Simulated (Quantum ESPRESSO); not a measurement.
# SiO2 (Cristobalite) (P4_12_12) in Quantum ESPRESSO: settings compared

One crystal, SiO2 (Cristobalite), is run at these levels: PW91, PBE; tasks: density of states.

Everything below comes from runs of Quantum ESPRESSO 7.5. Logs are shortened: lines on timing, memory, paths and dates and some standing lists are left out, and cuts for length are marked.

## Step 1: The structure

Symmetry: P4_12_12, No. 92, tetragonal system. Conventional cell: a = 4.982 Å, b = 4.982 Å, c = 6.963 Å, α = 90.00°, β = 90.00°, γ = 90.00°. Si (site symmetry 2) is surrounded by 4 O at 1.60 to 1.61 Å. O (site symmetry 1) is surrounded by 2 Si at 1.60 to 1.61 Å.

## Step 2: Density of states, PW91

Contents of pw.in:

```
&CONTROL
  calculation = 'scf'
  prefix = 'pwscf'
  outdir = './tmp'
  pseudo_dir = './pseudo'
  tprnfor = .true.
  tstress = .true.
  disk_io = 'low'
/
&SYSTEM
  space_group = 92
  A = 4.982
  C = 6.963
  nat = 2
  ntyp = 2
  ecutwfc = 92
  nbnd = 43
  input_dft = 'pw91'
  occupations = 'smearing'
  smearing = 'fd'
  degauss = 0.01469973
  vdw_corr = 'grimme-d4'
/
&ELECTRONS
  conv_thr = 2.4d-09
  electron_maxstep = 120
  mixing_beta = 0.5
  diagonalization = 'paro'
  mixing_ndim = 2
/
ATOMIC_SPECIES
Si    28.0850 Si.upf
O     15.9990 O.upf
ATOMIC_POSITIONS crystal_sg
Si     0.7989700000    0.2010300000    0.7500000000
O      0.1034700000    0.2398900000    0.8218700000
K_POINTS automatic
5 5 3 0 0 0
```

Contents of pp_density.in:

```
&INPUTPP
  prefix = 'pwscf'
  outdir = './tmp'
  filplot = 'density.dat'
  plot_num = 0
/
&PLOT
  nfile = 1
  filepp(1) = 'density.dat'
  iflag = 3
  output_format = 6
  fileout = 'density.cube'
/
```

Contents of pp_potential.in:

```
&INPUTPP
  prefix = 'pwscf'
  outdir = './tmp'
  filplot = 'potential.dat'
  plot_num = 11
/
&PLOT
  nfile = 1
  filepp(1) = 'potential.dat'
  iflag = 3
  output_format = 6
  fileout = 'potential.cube'
/
```

Contents of pp_elf.in:

```
&INPUTPP
  prefix = 'pwscf'
  outdir = './tmp'
  filplot = 'elf.dat'
  plot_num = 8
/
&PLOT
  nfile = 1
  filepp(1) = 'elf.dat'
  iflag = 3
  output_format = 6
  fileout = 'elf.cube'
/
```

Contents of nscf.in:

```
&CONTROL
  calculation = 'nscf'
  prefix = 'pwscf'
  outdir = './tmp'
  pseudo_dir = './pseudo'
  disk_io = 'low'
/
&SYSTEM
  space_group = 92
  A = 4.982
  C = 6.963
  nat = 2
  ntyp = 2
  ecutwfc = 92
  nbnd = 43
  input_dft = 'pw91'
  occupations = 'tetrahedra_opt'
  vdw_corr = 'grimme-d4'
/
&ELECTRONS
  conv_thr = 1d-08
  electron_maxstep = 120
  mixing_beta = 0.5
  diagonalization = 'paro'
  mixing_ndim = 2
/
ATOMIC_SPECIES
Si    28.0850 Si.upf
O     15.9990 O.upf
ATOMIC_POSITIONS crystal_sg
Si     0.7989700000    0.2010300000    0.7500000000
O      0.1034700000    0.2398900000    0.8218700000
K_POINTS automatic
8 8 5 0 0 0
```

Contents of dos.in:

```
&DOS
  prefix = 'pwscf'
  outdir = './tmp'
  fildos = 'dos.dat'
  Emin = -10
  Emax = 15
  DeltaE = 0.05
/
```

Potentials or basis: PseudoDojo 0.5 SR PBE stringent.

On the command line:

```console
OMP_NUM_THREADS=1 pw.x -in pw.in > pw.out
OMP_NUM_THREADS=1 pp.x -in pp_density.in > pp_density.out
OMP_NUM_THREADS=1 pp.x -in pp_potential.in > pp_potential.out
OMP_NUM_THREADS=1 pp.x -in pp_elf.in > pp_elf.out
OMP_NUM_THREADS=1 pw.x -in nscf.in > nscf.out
OMP_NUM_THREADS=1 dos.x -in dos.in > dos.out
```

pw.out:

```text
This program is part of the open-source Quantum ESPRESSO suite
     for quantum simulation of materials; please cite
         "P. Giannozzi et al., J. Phys.:Condens. Matter 21 395502 (2009);
         "P. Giannozzi et al., J. Phys.:Condens. Matter 29 465901 (2017);
         "P. Giannozzi et al., J. Chem. Phys. 152 154105 (2020);
     in publications or presentations arising from this work. More details at

     Message from routine set_vdw_corr:
     WARNING: unknown vdw correction (vdw_corr): grimme-d4. No vdw correction used.

     IMPORTANT: XC functional enforced from input :
     Exchange-correlation= PW91
                           (   1   4   2   2   0   0   0)
     Any further DFT definition will be discarded
     Please, verify this is what you really want

     G-vector sticks info
     --------------------
     sticks:   dense  smooth     PW     G-vecs:    dense   smooth      PW
     Sum        2593    2593    697               139041   139041   19649

     Using Slab Decomposition

     bravais-lattice index     =            6
     lattice parameter (alat)  =       9.4146  a.u.
     unit-cell volume          =    1166.2736 (a.u.)^3
     number of atoms/cell      =           12
     number of atomic types    =            2
     number of electrons       =        64.00
     number of Kohn-Sham states=           43
     kinetic-energy cutoff     =      92.0000  Ry
     charge density cutoff     =     368.0000  Ry
     scf convergence threshold =      2.4E-09
     mixing beta               =       0.5000
     number of iterations used =            2  plain     mixing
     Exchange-correlation= PW91
                           (   1   4   2   2   0   0   0)

     celldm(1)=   9.414616  celldm(2)=   0.000000  celldm(3)=   1.397631
     celldm(4)=   0.000000  celldm(5)=   0.000000  celldm(6)=   0.000000

     crystal axes: (cart. coord. in units of alat)
               a(1) = (   1.000000   0.000000   0.000000 )
               a(2) = (   0.000000   1.000000   0.000000 )
               a(3) = (   0.000000   0.000000   1.397631 )

     reciprocal axes: (cart. coord. in units 2 pi/alat)
               b(1) = (  1.000000  0.000000  0.000000 )
               b(2) = (  0.000000  1.000000  0.000000 )
               b(3) = (  0.000000  0.000000  0.715496 )

     PseudoPot. # 1 for Si read from file:
     Si.upf
     Pseudo is Norm-conserving + core correction, Zval =  4.0
     Generated using ONCVPSP code by D. R. Hamann
     Using radial grid of 1510 points,  6 beta functions with:
                l(1) =   0
                l(2) =   0
                l(3) =   1
                l(4) =   1
                l(5) =   2
                l(6) =   2

     PseudoPot. # 2 for O  read from file:
     O.upf
     Pseudo is Norm-conserving + core correction, Zval =  6.0
     Generated using ONCVPSP code by D. R. Hamann
     Using radial grid of  936 points,  5 beta functions with:
                l(1) =   0
                l(2) =   0
                l(3) =   1
                l(4) =   1
                l(5) =   2

     atomic species   valence    mass     pseudopotential
     Si                4.00    28.08500     Si( 1.00)
     O                 6.00    15.99900     O ( 1.00)

      8 Sym. Ops. (no inversion) found ( 6 have fractional translation)

   Cartesian axes

     site n.     atom                  positions (alat units)
         1        Si     tau(   1) = (   0.7010300   0.7010300   0.6988157  )
         2        Si     tau(   2) = (   0.2989700   0.2989700   0.0000000  )
         3        Si     tau(   3) = (   0.2010300   0.7989700   0.3494079  )
         4        Si     tau(   4) = (   0.7989700   0.2010300   1.0482236  )
         5        O      tau(   5) = (   0.1034700   0.2398900   1.1486714  )
         6        O      tau(   6) = (   0.8965300   0.7601100   0.4498556  )
         7        O      tau(   7) = (   0.2601100   0.6034700   0.1004478  )
         8        O      tau(   8) = (   0.7398900   0.3965300   0.7992635  )
         9        O      tau(   9) = (   0.3965300   0.7398900   0.5983680  )
        10        O      tau(  10) = (   0.6034700   0.2601100   1.2971837  )
        11        O      tau(  11) = (   0.2398900   0.1034700   0.2489601  )
        12        O      tau(  12) = (   0.7601100   0.8965300   0.9477758  )

     number of k points=    12  Fermi-Dirac smearing, width (Ry)=  0.0147
                       cart. coord. in units 2pi/alat
        k(    1) = (   0.0000000   0.0000000   0.0000000), wk =   0.0266667
        k(    2) = (   0.0000000   0.0000000   0.2384987), wk =   0.0533333
        k(    3) = (   0.0000000   0.2000000   0.0000000), wk =   0.1066667
        k(    4) = (   0.0000000   0.2000000   0.2384987), wk =   0.2133333
        k(    5) = (   0.0000000   0.4000000   0.0000000), wk =   0.1066667
        k(    6) = (   0.0000000   0.4000000   0.2384987), wk =   0.2133333
        k(    7) = (   0.2000000   0.2000000   0.0000000), wk =   0.1066667
        k(    8) = (   0.2000000   0.2000000   0.2384987), wk =   0.2133333
        k(    9) = (   0.2000000   0.4000000   0.0000000), wk =   0.2133333
        k(   10) = (   0.2000000   0.4000000   0.2384987), wk =   0.4266667
        k(   11) = (   0.4000000   0.4000000   0.0000000), wk =   0.1066667
        k(   12) = (   0.4000000   0.4000000   0.2384987), wk =   0.2133333

     Dense  grid:   139041 G-vectors     FFT dimensions: (  60,  60,  96)

     Initial potential from superposition of free atoms

     starting charge      63.9975, renormalised to      64.0000
     Starting wfcs are   48 randomized atomic wfcs

     Self-consistent Calculation

     iteration #  1     ecut=    92.00 Ry     beta= 0.50
     ParO style diagonalization
     ethr =  1.00E-02,  avg # of iterations =  7.3

     total energy              =    -299.96224512 Ry
     estimated scf accuracy    <       3.11333238 Ry

     iteration #  2     ecut=    92.00 Ry     beta= 0.50
     ParO style diagonalization
     ethr =  4.86E-03,  avg # of iterations =  5.7

     total energy              =    -300.74670201 Ry
     estimated scf accuracy    <       0.28582526 Ry

     iteration #  3     ecut=    92.00 Ry     beta= 0.50
     ParO style diagonalization
     ethr =  4.47E-04,  avg # of iterations =  5.1

     total energy              =    -300.79459053 Ry
     estimated scf accuracy    <       0.02223585 Ry

     iteration #  4     ecut=    92.00 Ry     beta= 0.50
     ParO style diagonalization
     ethr =  3.47E-05,  avg # of iterations =  5.5

     total energy              =    -300.79541361 Ry
     estimated scf accuracy    <       0.00014461 Ry

     iteration #  5     ecut=    92.00 Ry     beta= 0.50
     ParO style diagonalization
     ethr =  2.26E-07,  avg # of iterations =  6.7

     total energy              =    -300.79544227 Ry
     estimated scf accuracy    <       0.00001922 Ry

     iteration #  6     ecut=    92.00 Ry     beta= 0.50
     ParO style diagonalization
     ethr =  3.00E-08,  avg # of iterations =  7.0

     total energy              =    -300.79544505 Ry
     estimated scf accuracy    <       0.00000145 Ry

     iteration #  7     ecut=    92.00 Ry     beta= 0.50
     ParO style diagonalization
     ethr =  2.26E-09,  avg # of iterations =  6.0

     total energy              =    -300.79544539 Ry
     estimated scf accuracy    <       0.00000016 Ry

     iteration #  8     ecut=    92.00 Ry     beta= 0.50
     ParO style diagonalization
     ethr =  2.50E-10,  avg # of iterations =  6.1

     total energy              =    -300.79544543 Ry
     estimated scf accuracy    <       0.00000002 Ry

     iteration #  9     ecut=    92.00 Ry     beta= 0.50
     ParO style diagonalization
     ethr =  2.81E-11,  avg # of iterations =  5.9

     End of self-consistent calculation

          k = 0.0000 0.0000 0.0000 ( 17417 PWs)   bands (ev):

   -18.1473 -17.2439 -17.2439 -16.0721 -16.0203 -16.0170 -16.0040 -16.0040
    -8.2471  -6.1363  -6.1363  -4.5434  -4.4219  -4.4219  -3.9386  -3.7738
    -1.6808  -1.6641  -1.6641  -1.1159  -1.0293  -0.7595  -0.5506  -0.5097
    -0.5097  -0.0282  -0.0282   0.0924   0.6233   1.0131   1.0131   1.2820
     7.1230  10.2146  10.2146  10.6045  10.6045  11.0236  11.3450  12.4896
    12.5384  12.5384  12.7462

          k = 0.0000 0.0000 0.2385 ( 17380 PWs)   bands (ev):

   -18.0356 -17.7173 -16.7078 -16.2556 -16.0171 -16.0129 -16.0096 -16.0057
    -7.9383  -7.1405  -5.2433  -4.7079  -4.3556  -4.2532  -4.1044  -3.9454
    -1.6165  -1.6030  -1.4573  -1.0683  -0.9250  -0.7333  -0.7167  -0.6525
    -0.5779  -0.5050   0.2979   0.5637   0.7052   0.7213   0.9360   1.0840
     7.7121   9.0839  10.5145  10.9042  11.0572  11.1063  11.1926  12.0309
    12.1845  12.3230  12.7569

          k = 0.0000 0.2000 0.0000 ( 17373 PWs)   bands (ev):

   -18.0645 -17.3286 -17.1446 -16.1487 -16.0768 -16.0416 -16.0164 -16.0049
    -8.0340  -6.3459  -5.9084  -4.5278  -4.4464  -4.3496  -3.9702  -3.8009
    -1.8942  -1.5962  -1.5188  -1.0437  -1.0305  -0.8125  -0.7202  -0.5054
    -0.4484  -0.2056   0.1107   0.1212   0.5598   0.8751   0.9756   1.1620
     7.5337  10.3122  10.3383  10.6316  10.6622  11.2120  11.3734  11.4002
    12.3928  12.6582  12.7155

          k = 0.0000 0.2000 0.2385 ( 17394 PWs)   bands (ev):

   -17.9622 -17.6745 -16.7489 -16.3461 -16.0427 -16.0366 -16.0130 -16.0075
    -7.7672  -7.0712  -5.2470  -4.7172  -4.3127  -4.2520  -4.0994  -3.9550
    -1.7670  -1.5591  -1.4321  -1.2442  -0.9600  -0.8437  -0.6413  -0.5412
    -0.5040  -0.4282   0.1765   0.4544   0.6044   0.7404   0.8298   1.1283
     8.0492   9.2887  10.5207  10.9329  11.0199  11.2056  11.2461  11.5437
    11.8397  12.2336  12.6887

          k = 0.0000 0.4000 0.0000 ( 17340 PWs)   bands (ev):

   -17.8420 -17.5581 -16.8695 -16.4927 -16.0840 -16.0755 -16.0121 -16.0077
    -7.5017  -6.8682  -5.3728  -4.8488  -4.2693  -4.1223  -4.0924  -3.9015
    -1.8978  -1.5728  -1.4019  -1.3299  -1.0152  -0.9117  -0.8408  -0.5101
    -0.4077  -0.2150   0.0080   0.4558   0.4836   0.7034   0.8676   0.8725
     8.5361   9.7834  10.5850  10.6476  10.9748  11.0414  11.2871  11.7049
    11.7776  12.3052  12.3175
[... 30 lines left out ...]
   -17.7545 -17.4652 -16.9607 -16.5933 -16.0862 -16.0761 -16.0389 -16.0354
    -7.2952  -6.6625  -5.6175  -5.0993  -4.1313  -4.0027  -3.9875  -3.8364
    -1.8501  -1.6345  -1.5378  -1.3896  -1.0175  -0.9005  -0.7478  -0.6176
    -0.5767  -0.3097   0.1357   0.4787   0.5162   0.6148   0.7595   0.8501
     8.8427   9.9437  10.3840  10.6519  11.0687  11.1760  11.3748  11.7450
    12.0782  12.3477  12.4468

          k = 0.2000 0.4000 0.2385 ( 17377 PWs)   bands (ev):

   -17.6982 -17.5604 -16.8524 -16.6769 -16.0742 -16.0702 -16.0397 -16.0386
    -7.1823  -6.8880  -5.3708  -5.1286  -4.1012  -4.0411  -4.0148  -3.9211
    -1.9037  -1.7462  -1.3699  -1.3541  -1.1174  -1.0183  -0.6534  -0.4490
    -0.4162  -0.3089   0.0933   0.2496   0.3053   0.5012   0.9438   1.0350
     9.1783   9.8521  10.4036  10.7271  10.8936  11.1137  11.3442  11.4779
    11.7630  11.9170  12.6175

          k = 0.4000 0.4000 0.0000 ( 17366 PWs)   bands (ev):

   -17.5174 -17.2167 -17.2045 -16.8739 -16.0884 -16.0791 -16.0722 -16.0660
    -6.7808  -6.2106  -6.1089  -5.5871  -3.9345  -3.8779  -3.7943  -3.7362
    -1.7734  -1.6643  -1.6210  -1.4721  -1.1746  -1.0875  -0.9351  -0.8621
    -0.4109  -0.0670  -0.0592   0.2763   0.6094   0.6658   0.6963   0.7861
     9.5544  10.1922  10.3443  10.3522  11.2382  11.2627  11.4669  11.6960
    12.5498  12.5755  12.6726

          k = 0.4000 0.4000 0.2385 ( 17380 PWs)   bands (ev):

   -17.4756 -17.3634 -17.0508 -16.9237 -16.0833 -16.0778 -16.0744 -16.0706
    -6.6966  -6.4765  -5.8236  -5.6269  -3.9215  -3.8958  -3.8399  -3.8032
    -1.8605  -1.7526  -1.5403  -1.4479  -1.2317  -1.0700  -0.8132  -0.6652
    -0.2627  -0.1632   0.0184   0.0882   0.4010   0.5762   0.8192   0.8494
     9.8680  10.2875  10.5271  10.6704  11.1156  11.2958  11.3640  11.4521
    11.6703  11.8441  12.2649

     the Fermi energy is     4.5124 ev

!    total energy              =    -300.79544543 Ry
     estimated scf accuracy    <          1.0E-09 Ry
     smearing contrib. (-TS)   =      -0.00000005 Ry
     internal energy E=F+TS    =    -300.79544538 Ry

     The total energy is F=E-TS. E is the sum of the following terms:
     one-electron contribution =    -181.58390814 Ry
     hartree contribution      =     122.74579866 Ry
     xc contribution           =     -82.03682370 Ry
     ewald contribution        =    -159.92051220 Ry

     convergence has been achieved in   9 iterations

     Forces acting on atoms (cartesian axes, Ry/au):

     atom    1 type  1   force =    -0.00427647   -0.00427647    0.00000000
     atom    2 type  1   force =     0.00427647    0.00427647    0.00000000
     atom    3 type  1   force =    -0.00427647    0.00427647   -0.00000000
     atom    4 type  1   force =     0.00427647   -0.00427647   -0.00000000
     atom    5 type  2   force =     0.00285362   -0.00312104   -0.01394322
     atom    6 type  2   force =    -0.00285362    0.00312104   -0.01394322
     atom    7 type  2   force =     0.00312104    0.00285362   -0.01394322
     atom    8 type  2   force =    -0.00312104   -0.00285362   -0.01394322
     atom    9 type  2   force =    -0.00285362   -0.00312104    0.01394322
     atom   10 type  2   force =     0.00285362    0.00312104    0.01394322
     atom   11 type  2   force =    -0.00312104    0.00285362    0.01394322
     atom   12 type  2   force =     0.00312104   -0.00285362    0.01394322

     Total force =     0.042950     Total SCF correction =     0.000011

     Computing stress (Cartesian axis) and pressure

          total   stress  (Ry/bohr**3)                   (kbar)     P=       59.50
   0.00039070   0.00000000   0.00000000           57.47        0.00        0.00
   0.00000000   0.00039070   0.00000000            0.00       57.47        0.00
   0.00000000   0.00000000   0.00043206            0.00        0.00       63.56

=------------------------------------------------------------------------------=
   JOB DONE.
=------------------------------------------------------------------------------=
```

Run time: 11 min. Hardware: 1 thread of INTEL XEON PLATINUM 8581C at 2.30GHz (Emerald Rapids), shared host; peak memory 0.7 GiB.

The run converged, but some of its settings lie outside the range that counts as converged (typed here: smearing = fermi-dirac; width = 0.2; diagonalization = paro; mixing_ndim = 2), so its numbers aren't taken as properties of the crystal.

Results:

```yaml
Free_energy: -4092.5305 eV
Pressure: 6.0 GPa
Largest_force: 0.375 eV/Å
Band_gap_on_the_k_mesh: 5.84 eV, direct
```

Caveat: the potentials were made for another functional, which shifts forces and pressure; unknown dispersion keyword is ignored with a warning; an odd mesh through Γ misses points on the zone boundary, where band edges often lie; the cell was measured hot, at 340 K.

(Continued in part 2 of 2.)
